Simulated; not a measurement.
Runs of the program on BiSe. It takes space group Fm-3m (No. 225, cubic). The conventional cell has a = 5.990 Å, b = 5.990 Å, c = 5.990 Å, α = 90.00°, β = 90.00°, γ = 90.00°. Bi (site symmetry m-3m) is surrounded by 6 Se at 3.00 Å. Around Se (site symmetry m-3m) lie 6 Bi at 3.00 Å. Measurements of this composition are mostly on another form, of space group No. 164.

```tsv
task	level	spin	cell	k mesh	smearing	points for each segment of the path	gap on the mesh (eV)	pressure (GPa)	relaxed volume (Å³/atom)
band structure	PBEsol	off	as given	8 × 8 × 8	fermi-dirac 0.05 eV	14	none	(a)	-
relaxation of cell and atoms	PBEsol	off	relaxed	8 × 8 × 8	fermi-dirac 0.05 eV	-	none	0.0	27.90
band structure	LDA	SOC, no magnetisation	as given	6 × 6 × 6	fermi-dirac 0.05 eV	14	none	(c)	-
band structure	LDA	off	as given	8 × 8 × 8	fermi-dirac 0.05 eV	14	none	1.1	-
band structure	PBE	SOC, no magnetisation	as given	6 × 6 × 6	fermi-dirac 0.05 eV	14	none	7.3	-
band structure	PBE	off	as given	8 × 8 × 8	fermi-dirac 0.05 eV	14	none	5.8	-
single point	PBE	off	as given	8 × 8 × 8	gaussian 0.011 eV	-	none	6.0	-
relaxation of cell and atoms	LDA	off	relaxed	8 × 8 × 8	fermi-dirac 0.05 eV	-	none	0.0	(b)
relaxation of cell and atoms	PBE	off	relaxed	8 × 8 × 8	fermi-dirac 0.05 eV	-	none	0.0	29.32
```

Alike in all rows: potentials or basis built-in PAW; cutoff (eV) 420.

Q: Fill in the values left out.

A: (a) 2.6; (b) 27.29; (c) 2.5.

Caveats: spin-orbit coupling is left out, which moves the levels of the heavy elements (some runs); the PAW data sets come from PBE, with cores solved anew for the run's functional, which leaves a small shift of forces and pressure (some runs); the plane-wave basis is chosen anew once the cell has moved, so the energies of steps on either side of that aren't comparable (some runs).

A k mesh can miss the band edges, and rows without SOC leave out spin-orbit coupling on Bi, Se.

A gap of «none» marks a metal or a gap under the smearing width.

Run times: 9 timed runs behind this (inputs of 2 atoms) took 0.87 to 19 s of wall time each (median 3.5 s), on 2 threads of Arm Neoverse V2. Among them: PBE single point, 0.87 s; PBE band structure, 2.5 s; LDA band structure, 3.2 s; PBEsol cell relaxation, 4.3 s; PBE cell relaxation, 4.9 s; LDA band structure with spin-orbit coupling, 19 s. Launch command: `dft run input.yaml --threads 2 --pin off --max-ram 5632MiB --backend cpu --events-out ev --progress --plain --runs-dir out`. Each time covers all that its run computed. The hosts were shared, and the program was a development build.
